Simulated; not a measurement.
**CuS: do the settings matter for the field gradients?**

Cell: a computed structure from the Materials Project (it need not be an observed phase), atoms as given.

```cif
data_CuS
_symmetry_space_group_name_H-M 'Cmcm'
_symmetry_Int_Tables_number 63
_cell_length_a 3.7541
_cell_length_b 6.5511
_cell_length_c 16.2929
_cell_angle_alpha 90.000
_cell_angle_beta 90.000
_cell_angle_gamma 90.000
loop_
_atom_site_label
_atom_site_type_symbol
_atom_site_symmetry_multiplicity
_atom_site_Wyckoff_symbol
_atom_site_fract_x
_atom_site_fract_y
_atom_site_fract_z
Cu1 Cu 8 f 0.5000 0.8380 0.1066
Cu4 Cu 4 c 0.5000 0.8640 0.7500
S7 S 8 f 0.5000 0.5042 0.0642
S8 S 4 c 0.5000 0.8048 0.2500
```

One atom of each set is listed; the run and its k-mesh use a cell of 12 atoms with edges of 3.78, 3.78, 16.29 Å.

Reference run. Method: Kohn–Sham DFT, PBE, plane waves and PAW, scalar-relativistic, collinear spin, 420 eV cutoff, Γ-centred 14×14×3 k-points, Fermi–Dirac smearing 0.05 eV. Start moments as typed (μB): 1 on each Cu, none on the rest.

(1) The input is changed as follows: `hamiltonian.hubbard`: not typed → {sites: [{species: Cu, l: d, u_eff: 6.0}], double_counting: fll}. What happens to V_zz (10²¹ V/m²) and η?

Results:

(1) 

```tsv
site	V_zz reference	η reference	V_zz changed	η changed
Cu1	0.42	0.05	0.51	0.29
Cu4	4.48	0.08	6.54	0.01
S7	19.25	0.02	19.86	0.02
S8	1.15	0.31	-0.17	0.83
```

The largest change of V_zz is on Cu4, from 4.48 to 6.54. In per cent, |V_zz| changes by +46 on Cu, +3 on S (all sites that start above 2). Where |V_zz| stays above 0.1 and the axes keep their order, η moves most on Cu1, from 0.05 to 0.29. On S8 V_xx and V_yy change places (or their axes turn by over 50°), so the two values of η hide a larger change. V_zz changes sign on S8 (same axis). At these positions the changed run has forces up to 0.6 eV/Å, so its atoms aren't at their own equilibrium. SCF iterations: 18 and 18. New warnings: filled band counts differ across k points.

On the reference run: The run finds no gap above 0.1 eV (a metal, or nearly one), so the gradients can move by 10 % or more with the k-mesh. The start moments die out, and the run ends without spin.

Run times: of two timed runs behind this (inputs of 12 atoms), the shorter needed 62 s of wall time and the longer 66 s, on 4 threads of Intel Xeon 6975P-C (Granite Rapids). Launch command: `dft run input.yaml --threads 4 --pin off --max-ram 10240MiB --backend cpu --events-out ev --progress --plain --runs-dir out`. The hosts were shared with other jobs. The program was a development build.
